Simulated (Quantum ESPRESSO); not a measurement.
The system is HfS2.

```
Hf S
1.0
     3.63966    0.00000    0.00000
    -1.81983    3.15204    0.00000
     0.00000    0.00000    6.05556
Hf S
1 2
Direct
  0.00000 0.00000 0.00000
  0.33333 0.66667 0.23605
  0.66667 0.33333 0.76395
```

The cell is a database's computed one.

```yaml
Program: Quantum ESPRESSO 7.5
Task: phonons
Functional: PBE
Potentials_or_basis: PseudoDojo 0.4.1 SR PBE standard
Cutoff: 789 eV
Density_cutoff: 3157 eV
k_mesh: 6 × 6 × 4, shifted
Occupations: fermi-dirac, width 0.05 eV
Spin: no spin polarisation
Mixing_beta: 0.5
Most_SCF_iterations: 120
SCF_threshold: 6e-10 Ry
```

The atoms were relaxed first, and the response was taken there.

```
Hf S
1.0
     3.63966    0.00000    0.00000
    -1.81983    3.15204    0.00000
     0.00000    0.00000    6.05556
Hf S
1 2
Direct
  0.00000 0.00000 0.00000
  0.33333 0.66667 0.23862
  0.66667 0.33333 0.76138
```

The first run showed a gap, so the response started from a second, tighter run with fixed occupations.

**Question.** What is the highest optical frequency at the zone centre, leaving out the macroscopic field of polar modes?

**Answer.** 320 cm⁻¹, a mode of symmetry A1g (Raman).

Optical modes at Γ, degenerate ones joined, polar ones without the macroscopic field:
| cm⁻¹ | components | symmetry | active in | IR intensity, summed ((D/Å)²/amu) |
| --- | --- | --- | --- | --- |
| 139 | 2 | Eu | IR | 51.97 |
| 253 | 2 | Eg | Raman | 0.00 |
| 301 | 1 | A2u | IR | 1.52 |
| 320 | 1 | A1g | Raman | 0.00 |

Time and hardware: the PBE phonon run behind this took 24 min of wall time on one thread of Arm Neoverse N1. The host was shared with other jobs.
